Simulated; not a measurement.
Sr₂TiO₄, a database entry at a rescaled volume

```yaml
crystal:
  lattice:
    - [-1.94548, 1.94548, 6.31128]
    - [1.94548, -1.94548, 6.31128]
    - [1.94548, 1.94548, -6.31128]
  atoms:
    - { symbol: Sr, position: [0.35500, 0.35500, 0.00000] }
    - { symbol: Sr, position: [0.64500, 0.64500, 0.00000] }
    - { symbol: Ti, position: [0.00000, 0.00000, 0.00000] }
    - { symbol: O, position: [0.50000, 0.00000, 0.50000] }
    - { symbol: O, position: [0.00000, 0.50000, 0.50000] }
    - { symbol: O, position: [0.15200, 0.15200, 0.00000] }
    - { symbol: O, position: [0.84800, 0.84800, 0.00000] }
```

Single point with r2SCAN, with U_eff = 3.98 eV on Ti d (all-electron-ortho-atomic projectors), collinear spin. Cutoff 500 eV, PAW datasets, 6×6×6 Γ-centred k mesh, fermi-dirac filling (width 0.1 eV).

The state carries no moments; the state need not be the lowest.

(1) What does the stress say?

(2) Which orbitals make up the band edges?

(3) How is the charge shared?

(4) Metal or insulator? Give the gap.

Origin: a database entry at a rescaled volume. Caveats: the input typed no starting moments; atoms or cell far from equilibrium.

Results:

(1) The pressure is 2.8 GPa (compression positive), so with the atoms held at these fractions the cell would first expand; the forces are large, so a full relaxation may end otherwise. The principal stresses 1.6, 1.6, 5.2 GPa differ, so its shape would change too.

(2) Within 0.7 eV of the edges, the states project mainly on O p (96 %) below the gap and on Ti d (91 %) above it.

(3) Bader charges in e: Sr +1.59, Ti +2.45, O -1.43 to -1.38. In the mean Ti gives up most and O takes most.

(4) The gap is 3.21 eV, indirect or between spins (the least direct gap found is 3.46 eV).

Run time: the run behind this (7 atoms in its input) took 3.8 min of wall time on one thread (processor not recorded). The program was a development build.
